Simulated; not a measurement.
The calculation used DFT PBE, scalar-relativistic, plane waves, PAW. All cells share a 420 eV cutoff and Γ-centred k meshes spaced at most about 0.3 Å⁻¹ (about 0.25 or finer for metals, 2π included). No spin polarisation in the final relaxations.

All energies are static (0 K, no zero-point motion). Lower structures may exist.

Question: Which of these relaxed structures of In2GaAs3 is the lowest in energy?
A.

```
CELL_PARAMETERS angstrom
2.87679 1.66092 5.36851
-2.87679 1.66092 5.36851
0.00000 -3.32183 5.36851
ATOMIC_POSITIONS crystal
In 0.81595 0.81595 0.81595
In 0.18405 0.18405 0.18405
Ga 0.00000 0.00000 0.00000
As 0.50000 0.50000 0.00000
As 0.00000 0.50000 0.50000
As 0.50000 0.00000 0.50000
```

B.

```
CELL_PARAMETERS angstrom
4.88719 0.00000 0.00000
-2.44359 4.23243 0.00000
0.00000 0.00000 8.76399
ATOMIC_POSITIONS crystal
In 0.00000 0.00000 0.31260
In 0.00000 0.00000 0.68740
Ga 0.00000 0.00000 0.00000
As 0.66667 0.33333 0.64253
As 0.66667 0.33333 0.35747
As 0.33333 0.66667 0.50000
```

C.

```
CELL_PARAMETERS angstrom
5.62357 0.00000 0.00000
-2.81179 4.87016 0.00000
0.00000 0.00000 9.26692
ATOMIC_POSITIONS crystal
In 0.00000 0.00000 0.29574
In 0.00000 0.00000 0.70426
Ga 0.00000 0.00000 0.00000
As 0.43725 0.00000 0.00000
As 0.00000 0.43725 0.00000
As 0.56275 0.56275 0.00000
```

D.

```
CELL_PARAMETERS angstrom
-2.13164 2.13164 9.10192
2.13164 -2.13164 9.10192
2.13164 2.13164 -9.10192
ATOMIC_POSITIONS crystal
In 0.33711 0.33711 0.00000
In 0.66289 0.66289 0.00000
Ga 0.00000 0.00000 0.00000
As 0.25000 0.75000 0.50000
As 0.57519 0.07519 0.50000
As 0.92481 0.42481 0.50000
```

Answer: D. It has In and Ga ordered on zinc blende sites, space group I-4m2 (No. 119); the next, A, with space group R-3m (No. 166), lies 0.46 eV/atom higher. Counting As atoms around Ga and In (those within 1.25 times the shortest such distance or 1.15 times the sum of covalent radii; the shortest distance is added where it is long for a bond), the lowest has In 4, Ga 4 and the next has In 3, Ga 6 from 2.9 Å.

No dispersion correction is applied, so the spacing and binding between layers, chains or molecules are poorly described (P-62m), and this can change margins and order among such cells. The I-4m2 cell at 27.6 Å³/atom was relaxed from a Materials Project cell. Cells relaxed within their symmetry can be saddle points. Some types were kept out of the candidates beforehand, so the set may lack a known form.

Run times: 4 of the runs behind this (PBE cell relaxation; inputs of 6 atoms) took 2 to 4.5 min of wall time each, on one thread of Intel Xeon 6975P-C (Granite Rapids). Launch command: `dft run input.yaml --threads 1 --pin off --max-ram 2560MiB --backend cpu --events-out ev --progress --plain --runs-dir out`. The hosts were shared, so the times are rough. The program was a development build.
